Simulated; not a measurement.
## GaIr: one input, then a changed one

The cell is the one relaxed in the Materials Project (mp-11388), not relaxed further here; entries there can be hypothetical. The listed cell was then made from it by scaling, straining or moving an atom.

First run: DFT, PBEsol, PAW with the program's default frozen-core files, scalar-relativistic.

Command: `dft run input.yaml --threads 1 --pin off --max-ram 2048MiB --backend cpu --events-out ev --progress --plain --runs-dir out` The run took 4.5 s on 1 thread of Arm Neoverse V1 (shared host).

```yaml
crystal:
  lattice:
    - [3.0584877854, 0.0, 0.0]
    - [0.0, 3.0584877854, 0.0]
    - [0.0, 0.0, 3.0584877854]
  atoms:
    - { symbol: Ga, position: [0.0, 0.0, 0.0] }
    - { symbol: Ir, position: [0.5, 0.5, 0.5] }
kpoints:
  mp_grid: { grid: [12, 12, 12] }
scf:
  occupations: { method: fermi_dirac, width: 0.08 }
hamiltonian:
  xc: pbesol
  pseudopotentials: { kind: paw }
output:
  forces: true
  stress: true
  eigenvalues: true
  efg: { contact_densities: true }
```

Result: converged; pressure -8.41 GPa; no gap on the k mesh; 6 SCF iterations.

No spin–orbit coupling, which matters for the heavy atoms here.

The input is then changed:

```diff
@@ -11,7 +11,9 @@
 scf:
   occupations: { method: fermi_dirac, width: 0.08 }
+  mixing: { algorithm: anderson, beta: 0.1 }
 hamiltonian:
   xc: pbesol
   pseudopotentials: { kind: paw }
+  hubbard: { sites: [{ species: Ir, l: d, u_eff: 5.0 }], double_counting: amf }
 output:
   forces: true
```

Problem. What does the second run give?

Solution. It converged; pressure -8.01 GPa; no gap on the k mesh; 11 SCF iterations.

The results part of its log:

```
SCF 1 converged in 11 iterations: F = -15543.098630 eV  dr2 = 5.85e-9
  greatest PAW one-centre occupation: 1.000 electrons in one spin orbital (limit 2), on the Ir atom at site 1 (counted from 0), in its partial waves of l = 0
SCF converged after 11 iterations
Stability not checked: this state was not tested for a lower state beside it, because the mixer in use, unlike msr1, does not test its closes by its own steps (another_mixer; see scf.mixing.algorithm and scf.lower_state_search)
Free energy (F): -15543.098630 eV
Harris-Foulkes:  -15543.098630 eV  (|F-HF|=4.63e-9)
Internal energy: -15543.085302 eV  (E = F + TS)
E sigma→0 (E₀):  -15543.091966 eV
Entropy (-TS):   -0.013328 eV (-6.664 meV/atom)
Fermi energy:    19.757040 eV
--- Per-component energies (eV) ---
  E_band       = -99.708806
  E_kinetic    = 741.562974
  E_local      = -2703.304796  (includes V_loc(G=0)·N_el)
  E_nonlocal   = 503.866662
  E_hartree    = 1183.407863
  E_xc         = -335.397741
  E_vxc        = -358.403554  (∫ρ·V_xc dr)
  E_hubbard    = -0.126937  (on-site DFT+U / exact-exchange correction)
  E_vhub       = -0.253878  (the Hubbard potential's part of the band-sum identity)
  E_paw        = -11040.774550  (= ΣΔE_a)
  E_vpaw       = -649.990035  (= ΣTr[D̂ρ^β])
  E_aug_tail   = -0.000063  (compensation charges beyond the density's cutoff)
  E_ewald      = -3893.446977
  E_core_change = 1.128263  (= ΣΔE_core)
  E_smearing   = -0.013328  (= −TS)
  E_closure    = -0.000000  (closes the sum)
  Σ components = -15543.098630   (vs F -15543.098630, Δ=0.00e0)
DFT+U double counting: amf (around mean field; hamiltonian.hubbard.double_counting)
--- Forces (eV/Å), atoms counted from 1 ---
  atom   1  Ga    -0.00000000    -0.00000000    -0.00000000
  atom   2  Ir     0.00000000    -0.00000000    -0.00000000
  max |Σ_I F_I| component: 1.09e-28 eV/Å
--- Stress (GPa, compression-positive) ---
       -8.009838       0.000000       0.000000
       -0.000000      -8.009838       0.000000
        0.000000       0.000000      -8.009838
  P = ⅓ Tr σ = -8.0098 GPa (-80.098 kbar)
--- PAW observables at the nuclei: V_zz in 10²¹ V/m², potentials from the cell's mean, atoms counted from 1 ---
  atom   1  Ga V_zz =    +0.000000   η = 0.0000   by run symmetry: forbidden
            electrostatic potential = -4144.979657 V   contact ρ = 187039.129100 e/Å³
  atom   2  Ir V_zz =    +0.000000   η = 0.0000   by run symmetry: forbidden
            electrostatic potential = -15790.614587 V   contact ρ = 11151973.586358 e/Å³
--- Band table (eV; the first three rows and the last of 84) ---
  k-point 0: bands = ["-72.9415", "-29.7732", "-29.7732", "-29.7732", "4.1959", "4.1959", "4.4164", "4.4164", "4.4164", "7.0999", "15.0508", "15.0508", "17.8511", "17.8511", "17.8511", "23.3304", "23.3304", "23.3304", "28.2895"]
  k-point 1: bands = ["-72.9413", "-29.7814", "-29.7726", "-29.7726", "4.1993", "4.2102", "4.4134", "4.4134", "4.4183", "7.2344", "15.0716", "15.0759", "17.6523", "17.6523", "17.8544", "22.5747", "23.6630", "23.6630", "28.8657"]
  k-point 2: bands = ["-72.9405", "-29.8039", "-29.7707", "-29.7707", "4.2087", "4.2490", "4.4051", "4.4051", "4.4234", "7.6329", "15.0711", "15.1296", "17.1868", "17.1868", "17.8634", "21.2101", "24.5321", "24.5321", "29.5672"]
  k-point 83: bands = ["-72.9297", "-29.8707", "-29.8707", "-29.8707", "4.2802", "4.2802", "4.2802", "4.5596", "4.5596", "13.0187", "13.0187", "13.0187", "17.8323", "19.8334", "19.8334", "22.9746", "22.9746", "22.9746", "25.4878"]
Occupation matrices written to <dir>
```
